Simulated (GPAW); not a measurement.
Runs of GPAW 26.7.0 on LiF (Griceite). Symmetry: Fm-3m, No. 225, cubic system. Conventional cell: a = 4.028 Å, b = 4.028 Å, c = 4.028 Å, α = 90.00°, β = 90.00°, γ = 90.00°. Around F (site symmetry m-3m) lie 6 Li at 2.01 Å. Li (site symmetry m-3m) is surrounded by 6 F at 2.01 Å. 

```tsv
task	level	potentials or basis	cell	k mesh	cutoff (eV)	smearing	optimizer	fmax	max steps	convergence	response ecut	grid spacing	mesh quality	gap on the mesh (eV)	pressure (GPa)
relaxation of cell and atoms	PBEsol+D3(BJ)	PAW data sets generated in the run's folder for this functional, pw	relaxed	11 × 11 × 11	800	gaussian 0.01 eV	BFGS	0.05 eV/Å	40	density=1e-05 forces=0.0001	-	-	not flagged	(b)	0.5
dielectric tensor	LDA	the program's PAW data sets (release 1.2.1) made for this functional, pw	as given	9 × 9 × 9	600	fermi-dirac 0.001 eV	-	-	-	-	80 eV	-	not flagged	8.80	-
band structure	PBEint	PAW data sets generated in the run's folder for this functional, pw	as given	11 × 11 × 11	800	fermi-dirac 0.05 eV	-	-	-	-	-	-	not flagged	8.98	(a)
band structure	GLLB-SC	the program's PAW data sets (release 1.2.1) made for this functional, pw	as given	11 × 11 × 11	800	fermi-dirac 0.05 eV	-	-	-	-	-	-	not flagged	14.86	-
relaxation of cell and atoms	PBEsol+D3	PAW data sets generated in the run's folder for this functional, pw	relaxed	11 × 11 × 11	800	fermi-dirac 0.05 eV	BFGS	0.02 eV/Å	60	density=1e-05 forces=0.0001	-	-	not flagged	9.55	0.0
relaxation of the atoms	RPBE	the program's PAW data sets (release 1.2.1) made for this functional, pw	atoms relaxed from: atoms moved at random, drawn with an rms of 0.02 Å	11 × 11 × 11	800	improved-tetrahedron-method	LBFGS	0.05 eV/Å	60	density=1e-05 forces=0.0001	-	-	not flagged	9.33	-
band structure	PBE	GPAW PAW data sets (gpaw-data 1.2.1), lcao:dzp	as given	11 × 11 × 11	-	fermi-dirac 0.05 eV	-	-	-	-	-	0.2 Å	not flagged	8.96	-
```

Alike in all rows: no spin polarisation.

Question: Estimate the missing entries.

Answer: (a) -0.1; (b) 9.61.

Caveats: an odd mesh through Γ misses points on the zone boundary, where band edges often lie (some runs); the real-space grid changes only in steps as the cell moves (some runs); the long-wavelength limit can be off by a per cent or two (some runs); the GLLB-SC gap is the Kohn-Sham gap of the path plus the derivative discontinuity (some runs); a model potential gives levels but no total energy (some runs); the real-space grid adds noise to forces (some runs).

Not every run made on this cell is shown here.

Time and hardware: 7 timed runs behind this (inputs of 2 atoms) needed 13 s to 4.7 min of wall time each (median 36 s), on one thread of various Arm Neoverse and Intel Xeon processors. Among them: PBEint band structure, 13 s; GLLB-SC band structure, 20 s; PBEsol+D3(BJ) cell relaxation, 27 s; PBEsol+D3 cell relaxation, 36 s; PBE band structure, 86 s; RPBE relaxation, 1.9 min. The times give a sense of scale, and aren't a controlled comparison. The hosts were shared, so the times are rough.
